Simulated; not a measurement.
**Relaxation of TiRu**

Aim: in TiRu, a database structure at a slightly changed volume, relax cell and atoms, then read levels, charges and fields where it ends.

The COD entry's cell or inner coordinates are ideal or old and differ from later refinements, so a difference from it is no clean test against experiment.

Program: an electronic-structure code. Level of theory: DFT, PBE, no spin polarisation, plane waves, PAW. These are calculated values, not measurements.

## Step 1: Geometry

It takes space group Pm-3m (No. 221, cubic). The conventional cell has a = 3.078 Å, b = 3.078 Å, c = 3.078 Å, α = 90.00°, β = 90.00°, γ = 90.00°. Ti (site symmetry m-3m) is surrounded by 8 Ru at 2.67 Å. Around Ru (site symmetry m-3m) lie 8 Ti at 2.67 Å.

Its coordinates follow in the input file.

It starts from an earlier solution of the starting cell (checkpoint.read).

## Step 2: Relaxing

The input, input.yaml:

```yaml
crystal:
  lattice:
    - [3.077934, 0.0, 0.0]
    - [0.0, 3.077934, 0.0]
    - [0.0, 0.0, 3.077934]
  atoms:
    - { symbol: Ti, position: [0.5, 0.5, 0.5] }
    - { symbol: Ru, position: [0.0, 0.0, 0.0] }
  symmetry: { tolerance: 0.0003 }
kpoints:
  mp_grid: { grid: [11, 11, 11], shift: [0, 0, 0] }
magnetization:
  spin_polarized: false
scf:
  occupations: { method: fermi_dirac }
  lower_state_search: "off"
hamiltonian:
  pseudopotentials: { kind: paw }
  xc: pbe
basis:
  ecutwfc: 420
  fft_grid_basis: typed
relax:
  max_steps: 40
  cell: { p_target: 0.0 }
output:
  forces: true
  stress: true
  eigenvalues: true
  bader: true
  populations: true
  elf: true
  write_potential: true
  volumetric_format: npy
  dos:
    e_range: [-12, 8]
    de: 0.05
    projected: { site_lists: { Ru: [Ru], Ti: [Ti] } }
  write_density: true
checkpoint:
  read: saved_state
```

Run with:

```bash
dft run input.yaml --threads 2 --pin off --max-ram 2560MiB --backend cpu --events-out ev --progress --plain --runs-dir out
```

Standard output:

```text
Warning: checkpoint.read: basis.xc_grid differs: saved 1, current 2 (points along each axis for each point of the dense box; where the key is left out runs that use forces, runs that use the stress, dielectric runs by a finite field, finite-displacement phonons, runs of phonons.displacement_patterns under a GGA or a meta-GGA, phonons by method: dfpt, dielectric runs by the response, runs on support functions, runs on PAW files under a meta-GGA or a hybrid on one, runs at kind: all_electron or under a hybrid on a GGA, runs under a text's formulas of a gradient, and runs on PAW files that evaluate rPW86 or Becke's exchange or LYP's correlation can take a finer level, which can go by the root key accuracy; a number is taken as typed: the saved number, typed, holds this deck to the state's level, where the deck is accepted there); the SCF iterates at this deck's level from the saved density; a trajectory continued from that state goes on on another energy surface; basis.xc_grid: 1, typed and accepted, keeps it on the saved one
Warning: RAYON_NUM_THREADS=2 ignored (pool sized by the plan → 2); use --threads N
Engine: dft, x86_64-unknown-linux-gnu
Pseudopotentials: kind: paw
Pseudopotential: Ti, paw, valence charge 12, recommended cutoff 420 eV (normal), Ti.paw
Pseudopotential: Ru, paw, valence charge 16, recommended cutoff 420 eV (normal), Ru.paw
Functional definition: PBE
  parameter kappa = 0.804
  parameter beta = 0.06672455060314922
  exchange = pbe_x(kappa = kappa, mu = beta*pi^2/3)
  correlation = pbe_c(beta = beta)
Crystal: 2 atoms, lattice volume = 29.159 Å³
Basis set: ecut = 420 eV, 587 PW (Γ), exchange–correlation on 48×48×48 points (8 copies of the dense FFT grid, shifted against one another)
Bands: 18, of which v1, the nominal top of the filled ones, is band 14 counted from 1 (13 counted from 0)
Symmetry: 48 space group operations
Space group: Pm-3m (ITA 221), of the structure as read, at distance tolerance 9.2e-4 Å
k-points: 56 of 1331
Non-local potential: Ti, projectors of the file, l = 0: 3, l = 1: 2, l = 2: 3, l = 3: 1
Non-local potential: Ru, projectors of the file, l = 0: 3, l = 1: 2, l = 2: 2, l = 3: 1
PAW form: soft (Blöchl's): semilocal exchange-correlation on the pseudo side does not see the compensation charge
PAW one-centre angular grid: Ti, 590 points (default); XC on 64 Gauss nodes
PAW one-centre angular grid: Ru, 590 points (default); XC on 64 Gauss nodes
Initial density: read from a saved state, or passed on in memory by an earlier SCF of this step, an earlier step, the calling program or the single point that the run made first
Initial wavefunctions: pseudopotential atomic-orbital guess
Functional: x = pbe(κ = 0.804, μ = 0.2195149727645171), c = pbe(β = 0.06672455060314922)
iter 1 solved again at ethr=1.54e-5 eV; its pass at ethr=3.10e-3 eV (dr2=4.32e-3 eV) is discarded
SCF iter   1: F=—  HF=-8379.863066 eV  |F-HF|=—  |Δ(HF+E_count)|=         —  Δρ=3.48e-3  dr2=4.31e-3  ethr=1.54e-5  ⟨swp⟩=2.0  Hψ=5679  notcnv=0
preconditioner: auto → none  [metal: Δε(μ)=0.077 eV  Ē_g=4.375 eV  σ=0.100 eV  W_gap=0.19  n_scr=6 (ndim 8)  ℏωp=23.8 eV  f_vac=0.000  D(μ)=0.63/eV (n_scr^D=0)]
SCF iter   2: F=—  HF=-8379.862578 eV  |F-HF|=—  |Δ(HF+E_count)|=   4.88e-4  Δρ=1.01e-3  dr2=2.16e-4  ethr=1.54e-5  ⟨swp⟩=2.0  Hψ=1273  notcnv=0
SCF iter   3: F=—  HF=-8379.862566 eV  |F-HF|=—  |Δ(HF+E_count)|=   1.19e-5  Δρ=4.07e-4  dr2=4.30e-5  ethr=7.73e-7  ⟨swp⟩=1.8  Hψ=1280  notcnv=0
SCF iter   4: F=—  HF=-8379.862580 eV  |F-HF|=—  |Δ(HF+E_count)|=   1.33e-5  Δρ=3.28e-5  dr2=9.42e-8  ethr=1.54e-7  ⟨swp⟩=1.7  Hψ=1051  notcnv=0
iter 5 did not close the SCF: its close was put off for the readings that it lacked (scf_convergence_deferred on its scf_iter line)
SCF iter   5: F=-8379.862580 eV  HF=-8379.862580 eV  |F-HF|=5.03e-9  |Δ(HF+E_count)|=   8.85e-8  Δρ=6.41e-6  dr2=6.27e-9  ethr=3.36e-10  ⟨swp⟩=2.1  Hψ=1777  notcnv=0
SCF iter   6: F=-8379.862580 eV  HF=-8379.862580 eV  |F-HF|=3.31e-10  |Δ(HF+E_count)|=  9.71e-10  Δρ=1.41e-6  dr2=4.83e-10  ethr=2.24e-11  ⟨swp⟩=4.1  Hψ=5362  notcnv=0
SCF 1 converged in 6 iterations: F = -8379.862580 eV  dr2 = 4.83e-10
relax step   1: F+E_penalty+E_count = -8379.86257959 eV  Δ(F+E_penalty+E_count) = +0.000e0 eV  max|allowed force component| = 1.032e-29 eV/Å  Δτ_max = 0.0000 Å  P = +0.767 GPa  Ω = 29.159 Å³  (6 SCF iters, dr2 threshold 1.00e-7 eV, accepted)
Crystal: 2 atoms, lattice volume = 29.352 Å³
Initial density: handed on by an earlier stage of this run
Initial wavefunctions: those handed on with the density
iter 1 solved again at ethr=8.65e-6 eV; its pass at ethr=3.10e-3 eV (dr2=2.42e-3 eV) is discarded
SCF iter   1: F=—  HF=-8379.862795 eV  |F-HF|=—  |Δ(HF+E_count)|=         —  Δρ=2.16e-3  dr2=2.39e-3  ethr=8.65e-6  ⟨swp⟩=2.0  Hψ=4930  notcnv=0
preconditioner: auto → none  [metal: Δε(μ)=0.064 eV  Ē_g=4.349 eV  σ=0.100 eV  W_gap=0.16  n_scr=6 (ndim 8)  ℏωp=23.7 eV  f_vac=0.000  D(μ)=0.63/eV (n_scr^D=0)]
SCF iter   2: F=—  HF=-8379.862605 eV  |F-HF|=—  |Δ(HF+E_count)|=   1.89e-4  Δρ=7.37e-4  dr2=2.69e-4  ethr=8.53e-6  ⟨swp⟩=1.3  Hψ=1026  notcnv=0
SCF iter   3: F=—  HF=-8379.862579 eV  |F-HF|=—  |Δ(HF+E_count)|=   2.58e-5  Δρ=1.62e-4  dr2=1.26e-5  ethr=9.60e-7  ⟨swp⟩=1.9  Hψ=1084  notcnv=0
SCF iter   4: F=—  HF=-8379.862590 eV  |F-HF|=—  |Δ(HF+E_count)|=   1.03e-5  Δρ=2.73e-5  dr2=8.11e-8  ethr=4.50e-8  ⟨swp⟩=2.1  Hψ=1149  notcnv=0
iter 5 did not close the SCF: its close was put off for the readings that it lacked (scf_convergence_deferred on its scf_iter line)
SCF iter   5: F=-8379.862590 eV  HF=-8379.862590 eV  |F-HF|=2.50e-9  |Δ(HF+E_count)|=   3.18e-8  Δρ=3.61e-6  dr2=3.14e-9  ethr=2.90e-10  ⟨swp⟩=2.1  Hψ=1736  notcnv=0
SCF iter   6: F=-8379.862590 eV  HF=-8379.862590 eV  |F-HF|=4.11e-10  |Δ(HF+E_count)|=  2.47e-10  Δρ=1.08e-6  dr2=4.57e-10  ethr=1.12e-11  ⟨swp⟩=4.0  Hψ=5143  notcnv=0
SCF 2 converged in 6 iterations: F = -8379.862590 eV  dr2 = 4.57e-10
relax step   2: F+E_penalty+E_count = -8379.86258982 eV  Δ(F+E_penalty+E_count) = -1.023e-5 eV  max|allowed force component| = 1.170e-29 eV/Å  Δτ_max = 0.0000 Å  P = -0.639 GPa  Ω = 29.352 Å³  energy of the carried Pulay correction = -6.176e-5 eV  (6 SCF iters, dr2 threshold 2.00e-7 eV, accepted)
Crystal: 2 atoms, lattice volume = 29.264 Å³
iter 1 solved again at ethr=1.80e-6 eV; its pass at ethr=3.10e-3 eV (dr2=5.04e-4 eV) is discarded
SCF iter   1: F=—  HF=-8379.862830 eV  |F-HF|=—  |Δ(HF+E_count)|=         —  Δρ=9.80e-4  dr2=4.90e-4  ethr=1.80e-6  ⟨swp⟩=2.0  Hψ=4747  notcnv=0
preconditioner: auto → none  [metal: Δε(μ)=0.064 eV  Ē_g=4.354 eV  σ=0.100 eV  W_gap=0.16  n_scr=6 (ndim 8)  ℏωp=23.8 eV  f_vac=0.000  D(μ)=0.63/eV (n_scr^D=0)]
SCF iter   2: F=—  HF=-8379.862793 eV  |F-HF|=—  |Δ(HF+E_count)|=   3.62e-5  Δρ=3.35e-4  dr2=5.54e-5  ethr=1.75e-6  ⟨swp⟩=1.3  Hψ=1024  notcnv=0
SCF iter   3: F=—  HF=-8379.862795 eV  |F-HF|=—  |Δ(HF+E_count)|=   1.23e-6  Δρ=7.40e-5  dr2=2.65e-6  ethr=1.98e-7  ⟨swp⟩=1.9  Hψ=1082  notcnv=0
iter 4 did not close the SCF: its close was put off for the readings that it lacked (scf_convergence_deferred on its scf_iter line)
SCF iter   4: F=-8379.862794 eV  HF=-8379.862794 eV  |F-HF|=5.11e-9  |Δ(HF+E_count)|=   2.17e-7  Δρ=1.23e-5  dr2=1.65e-8  ethr=9.46e-9  ⟨swp⟩=2.1  Hψ=1143  notcnv=0
iter 5 did not close the SCF: its close was put off for the readings that it lacked (scf_convergence_deferred on its scf_iter line)
SCF iter   5: F=-8379.862794 eV  HF=-8379.862794 eV  |F-HF|=4.22e-10  |Δ(HF+E_count)|=   6.16e-9  Δρ=1.59e-6  dr2=5.47e-10  ethr=5.91e-11  ⟨swp⟩=2.0  Hψ=1747  notcnv=0
SCF iter   6: F=-8379.862794 eV  HF=-8379.862794 eV  |F-HF|=8.00e-11  |Δ(HF+E_count)|=  4.37e-11  Δρ=4.88e-7  dr2=9.01e-11  ethr=1.95e-12  ⟨swp⟩=3.7  Hψ=4749  notcnv=0
SCF 3 converged in 6 iterations: F = -8379.862794 eV  dr2 = 9.01e-11
relax step   3: F+E_penalty+E_count = -8379.86279447 eV  Δ(F+E_penalty+E_count) = -2.047e-4 eV  max|allowed force component| = 2.301e-29 eV/Å  Δτ_max = 0.0000 Å  P = -0.004 GPa  Ω = 29.264 Å³  energy of the carried Pulay correction = -3.364e-5 eV  (6 SCF iters, dr2 threshold 2.00e-7 eV, accepted)
Initial wavefunctions: pseudopotential atomic-orbital guess (no wavefunctions were taken with the density)
iter 1 solved again at ethr=3.86e-9 eV; its pass at ethr=3.10e-3 eV (dr2=1.08e-6 eV) is discarded
SCF iter   1: F=—  HF=-8379.862805 eV  |F-HF|=—  |Δ(HF+E_count)|=         —  Δρ=1.10e-4  dr2=7.52e-8  ethr=3.86e-9  ⟨swp⟩=3.0  Hψ=7324  notcnv=0
preconditioner: auto → none  [metal: Δε(μ)=0.056 eV  Ē_g=4.357 eV  σ=0.100 eV  W_gap=0.14  n_scr=6 (ndim 8)  ℏωp=23.8 eV  f_vac=0.000  D(μ)=0.63/eV (n_scr^D=0)]
SCF iter   2: F=—  HF=-8379.862822 eV  |F-HF|=—  |Δ(HF+E_count)|=   1.67e-5  Δρ=5.51e-5  dr2=1.87e-8  ethr=2.69e-10  ⟨swp⟩=1.1  Hψ=1014  notcnv=0
SCF iter   3: F=—  HF=-8379.862824 eV  |F-HF|=—  |Δ(HF+E_count)|=   1.96e-6  Δρ=1.05e-6  dr2=2.51e-10  ethr=6.69e-11  ⟨swp⟩=1.1  Hψ=1013  notcnv=0
iter 4 did not close the SCF: its close was put off for the readings that it lacked (scf_convergence_deferred on its scf_iter line)
SCF iter   4: F=-8379.862824 eV  HF=-8379.862824 eV  |F-HF|=3.64e-12  |Δ(HF+E_count)|=  9.09e-12  Δρ=2.05e-7  dr2=4.59e-12  ethr=1.00e-12  ⟨swp⟩=2.1  Hψ=1774  notcnv=0
iter 5 did not close the SCF: its close was put off for the readings that it lacked (scf_convergence_deferred on its scf_iter line)
SCF iter   5: F=-8379.862824 eV  HF=-8379.862824 eV  |F-HF|=3.64e-12  |Δ(HF+E_count)|=  3.64e-12  Δρ=7.43e-8  dr2=5.32e-13  ethr=1.00e-12  ⟨swp⟩=1.0  Hψ=1008  notcnv=0
iter 6 did not close the SCF: its close was put off for the readings that it lacked (scf_convergence_deferred on its scf_iter line)
SCF iter   6: F=-8379.862824 eV  HF=-8379.862824 eV  |F-HF|=0.00e0  |Δ(HF+E_count)|=  3.64e-12  Δρ=9.88e-9  dr2=1.52e-14  ethr=1.00e-12  ⟨swp⟩=1.0  Hψ=1008  notcnv=0
iter 7 did not close the SCF: its close was put off for the readings that it lacked (scf_convergence_deferred on its scf_iter line)
SCF iter   7: F=-8379.862824 eV  HF=-8379.862824 eV  |F-HF|=1.82e-12  |Δ(HF+E_count)|=    0.00e0  Δρ=1.46e-9  dr2=2.40e-16  ethr=1.00e-12  ⟨swp⟩=1.0  Hψ=1008  notcnv=0
SCF iter   8: F=-8379.862824 eV  HF=-8379.862824 eV  |F-HF|=0.00e0  |Δ(HF+E_count)|=  1.82e-12  Δρ=1.23e-10  dr2=1.49e-18  ethr=1.00e-12  ⟨swp⟩=2.0  Hψ=2882  notcnv=0
SCF 4 converged in 8 iterations: F = -8379.862824 eV  dr2 = 1.49e-18
relax step   4: F+E_penalty+E_count = -8379.86282403 eV  Δ(F+E_penalty+E_count) = -2.956e-5 eV  max|allowed force component| = 1.538e-29 eV/Å  Δτ_max = 0.0000 Å  P = -0.005 GPa  Ω = 29.264 Å³  stress off target by 5.16e-3 GPa  SCF on the basis re-selected at this cell (its energy is not comparable with the rows above)  (8 SCF iters)
basis re-selected at this cell: Δ(F+E_penalty+E_count) = -2.956e-5 eV, ΔP = -0.001 GPa vs the last step (what re-selecting the basis moved, of the pressure what is left beyond the Pulay correction that the steps carried, after the strain that the cell walked since its last selection, with what the two solves' SCF thresholds leave and, on support functions, any second-order correction that the steps lacked; it is no measure of the basis error at this ecutwfc). This SCF's stress stands 5.16e-3 GPa from its target on what of the cell is left free (relax.cell.stress_tol is 5.00e-2 GPa) and its largest allowed force component is 1.54e-29 eV/Å (relax.f_tol is 1.00e-2 eV/Å): within both
SCF converged after 8 iterations
Free energy (F): -8379.862824 eV
Harris-Foulkes:  -8379.862824 eV  (|F-HF|=0.00e0)
Internal energy: -8379.842138 eV  (E = F + TS)
E sigma→0 (E₀):  -8379.852481 eV
Entropy (-TS):   -0.020686 eV (-10.343 meV/atom)
Fermi energy:    18.989737 eV
--- Per-component energies (eV) ---
  E_band       = -218.166852
  E_kinetic    = 788.418960
  E_local      = -2097.760293  (includes V_loc(G=0)·N_el)
  E_nonlocal   = 349.507140
  E_hartree    = 748.214558
  E_xc         = -289.246945
  E_vxc        = -362.791893  (∫ρ·V_xc dr)
  E_paw        = -4507.900688  (= ΣΔE_a)
  E_vpaw       = -391.969819  (= ΣTr[D̂ρ^β])
  E_aug_tail   = -0.000065  (compensation charges beyond the density's cutoff)
  E_ewald      = -3371.074806
  E_smearing   = -0.020686  (= −TS)
  E_closure    = 0.000000  (closes the sum)
  Σ components = -8379.862824   (vs F -8379.862824, Δ=0.00e0)
--- Forces (eV/Å), atoms counted from 1 ---
  atom   1  Ti     0.00000000    -0.00000000     0.00000000
  atom   2  Ru    -0.00000000     0.00000000     0.00000000
  max |Σ_I F_I| component: 2.81e-29 eV/Å
--- Stress (GPa, compression-positive) ---
       -0.005158      -0.000000      -0.000000
       -0.000000      -0.005158       0.000000
       -0.000000       0.000000      -0.005158
  P = ⅓ Tr σ = -0.0052 GPa (-0.052 kbar)
--- Band table (eV; the first three rows and the last of 56) ---
  k-point 0: bands = ["-53.6732", "-38.1676", "-23.6241", "-23.6241", "-23.6241", "-14.3040", "-14.3040", "-14.3040", "11.8299", "14.1409", "14.1409", "17.5133", "17.5133", "17.5133", "20.4792", "20.4792", "22.1526", "22.1526"]
  k-point 1: bands = ["-53.6724", "-38.1664", "-23.6344", "-23.6225", "-23.6225", "-14.3231", "-14.3042", "-14.3042", "11.9991", "14.2214", "14.2633", "17.4864", "17.4864", "17.5679", "20.3279", "20.5335", "21.8619", "21.8619"]
  k-point 2: bands = ["-53.6700", "-38.1631", "-23.6620", "-23.6184", "-23.6184", "-14.3742", "-14.3047", "-14.3047", "12.4834", "14.4563", "14.6022", "17.4196", "17.4196", "17.7249", "19.9062", "20.6783", "21.2105", "21.2105"]
  k-point 55: bands = ["-53.6427", "-38.1091", "-23.7321", "-23.7311", "-23.7311", "-14.4934", "-14.4934", "-14.4910", "15.4951", "15.5890", "15.5890", "17.5110", "17.5110", "17.5352", "19.6079", "19.6079", "21.7980", "21.7980"]
--- Relaxed structure (3 steps of the walk, 3 accepted, 1 SCFs on fresh bases) ---
  F+E_penalty+E_count = -8379.86282403 eV   max|allowed force component| = 1.538e-29 eV/Å   (the final SCF, on the basis selected at the relaxed cell)
  cell:  # Å, volume = 29.2641 Å³
    - [3.081614661656796, -6.419766481290787e-35, -6.419766481290786e-35]
    - [8.024708101613483e-35, 3.081614661656796, 0.0]
    - [-8.024708101613483e-35, 0.0, 3.081614661656796]
  atoms:
    - { symbol: Ti, position: [0.49999999999999994, 0.49999999999999994, 0.49999999999999994] }
    - { symbol: Ru, position: [2.2230098689042782e-48, -2.362751026203094e-36, -9.77690079808422e-37] }
--- Löwdin populations: 2 sites ---
  site symbol       q [e]
     0     Ti     11.5991
     1     Ru     16.1882
  spilling = 0.007596 (of n_electrons = 28.000000)
--- Bader charges: 2 sites ---
  site symbol  charge [e]  shift [e]
     0     Ti      1.3289     0.0039
     1     Ru     -1.3289     0.0039
  estimated error of the sums over rays = 3.3e-4 e
```

It took 7.7 s on 2 threads of an x86-64 CPU, shared host; peak memory 0.4 GiB.

Step by step:

| step | energy from step 1 (eV/cell) | largest force component (eV/Å) | pressure (GPa) | volume (Å³) |
| --- | --- | --- | --- | --- |
| 1 | 0.0000 | 0.0000 | 0.77 | 29.16 |
| 2 | 0.0000 | 0.0000 | -0.64 | 29.35 |
| 3 | -0.0002 | 0.0000 | 0.00 | 29.26 |
| 4 | -0.0002 | 0.0000 | -0.01 | 29.26 |

Step 1 is the start. Step 4 repeats the geometry before on a plane-wave basis chosen anew for that cell, so the energy can jump there without any move; the table keeps such jumps.

| input's cell | before | after | change |
| --- | --- | --- | --- |
| a (Å) | 3.078 | 3.082 | +0.1 % |
| b (Å) | 3.078 | 3.082 | +0.1 % |
| c (Å) | 3.078 | 3.082 | +0.1 % |
| volume (Å³/atom) | 14.58 | 14.63 | +0.4 % |

## Step 3: States by energy

States per cell by energy window, from dos.tsv and pdos.tsv (tetrahedra; eV from the Fermi level):

| from | to | total | Ru s | Ru d | Ti s | Ti d |
| --- | --- | --- | --- | --- | --- | --- |
| -4.5 | -4.0 | 1.39 | 0.16 | 0.79 | 0.14 | 0.28 |
| -4.0 | -3.5 | 1.42 | 0.05 | 0.95 | 0.09 | 0.32 |
| -3.5 | -3.0 | 1.43 | 0.03 | 1.03 | 0.04 | 0.30 |
| -3.0 | -2.5 | 1.62 | 0.03 | 1.16 | 0.01 | 0.40 |
| -2.5 | -2.0 | 1.41 | 0.04 | 1.01 | 0.01 | 0.31 |
| -2.0 | -1.5 | 1.72 | 0.07 | 1.18 | 0.05 | 0.38 |
| -1.5 | -1.0 | 1.27 | 0.05 | 0.71 | 0.09 | 0.37 |
| -1.0 | -0.5 | 0.48 | 0.02 | 0.16 | 0.06 | 0.19 |
| -0.5 | 0.0 | 0.27 | 0.01 | 0.08 | 0.02 | 0.12 |
| 0.0 | 0.5 | 0.27 | 0.01 | 0.06 | 0.01 | 0.16 |
| 0.5 | 1.0 | 1.55 | 0.01 | 0.56 | 0.02 | 0.93 |

The bands computed are complete only to about 1.5 eV above the Fermi level.

## Step 4: Charges

Gathered by element (positive charge: electrons given up): Löwdin charges also hold the electrons that the projection spills.

| element | atoms | Bader charge (e) | Bader volume (Å³) | Löwdin charge (e) |
| --- | --- | --- | --- | --- |
| Ti | 1 | +1.33 | 9.6 | +0.40 |
| Ru | 1 | -1.33 | 19.7 | -0.19 |

Löwdin charges rest on a small set of atomic orbitals that misses 0.8 % of the electrons, so they need not add up to the cell's charge and can differ from Bader's even in sign.

## Step 5: Fields in real space

Maps in the plane spanned by b and c at height 0.000 along a (axes of the input's cell), one cell: b runs left to right (9 points from zero), c bottom to top (9 points), 90° apart. Near the nuclei they are pseudo-fields.

Valence density. Ten steps from '0' (0.19 e/Å³) to '9' (10.10 e/Å³), finer at the low end (step k begins (100^(k/10) - 1)/99 of the way up):
```
996211269
764200246
322100122
110000001
110000001
322100122
764200246
996211269
997311379
```

ELF. Values, 9 rows by 9 columns:
```
0.55 0.68 0.51 0.21 0.38 0.38 0.21 0.51 0.68
0.52 0.51 0.33 0.28 0.43 0.43 0.28 0.33 0.51
0.18 0.21 0.28 0.37 0.40 0.40 0.37 0.28 0.21
0.34 0.38 0.43 0.40 0.30 0.30 0.40 0.43 0.38
0.34 0.38 0.43 0.40 0.30 0.30 0.40 0.43 0.38
0.18 0.21 0.28 0.37 0.40 0.40 0.37 0.28 0.21
0.52 0.51 0.33 0.28 0.43 0.43 0.28 0.33 0.51
0.55 0.68 0.51 0.21 0.38 0.38 0.21 0.51 0.68
0.16 0.55 0.52 0.18 0.34 0.34 0.18 0.52 0.55
```

Atoms within 0.2 Å of the plane, in fractions of b and c: Ru at (1.00, 1.00).

Scans along the contacts give these minima of the density:

| contact | length (Å) | minimum at (fraction) | density (e/Å³) | ELF |
| --- | --- | --- | --- | --- |
| Ti1–Ru2 | 2.669 | 0.45 | 0.310 | 0.20 |
| Ti1–Ti1 | 3.082 | 0.50 | 0.182 | 0.27 |
| Ru2–Ru2 | 3.082 | 0.50 | 0.269 | 0.41 |

## Step 6: Summary of results

```
                                                 quantity                                                                      value
                                                    moves                                                                          2
                                            energy gained                                                               0.1 meV/atom
                                             largest move                                                                     0.00 Å
                     space group (0.01 Å), before / after                                                              Pm-3m / Pm-3m
                                                     cell  a = 3.082 Å, b = 3.082 Å, c = 3.082 Å, α = 90.00°, β = 90.00°, γ = 90.00°
                                                   volume                                                     14.63 Å³/atom (+0.4 %)
                                      pressure at the end                                                                  -0.01 GPa
           formation energy (elements from separate runs)                                                              -0.75 eV/atom
                                                character                                                                      metal
density of states, mean within 0.25 eV of the Fermi level                                                        0.5 per eV per cell
                                            Bader charges                                                       Ti +1.33, Ru -1.33 e
```

The volume grew by 0.4 %, and the atoms end where they began within the cell. The run held to 48 symmetry operations, so a lower structure without them is not ruled out. The cell is metallic; within 0.25 eV of the Fermi level the density of states averages 0.5 per eV per cell, mostly Ti d (56 %) and Ru d (26 %). By Bader's partition Ti gives up most (+1.33 e) and Ru takes most (-1.33 e). Against the elements' reference phases (Ti hcp, Ru hcp; separate runs with the same functional) the formation energy is -0.75 eV per atom, so it is bound against them, though other compounds may compete.
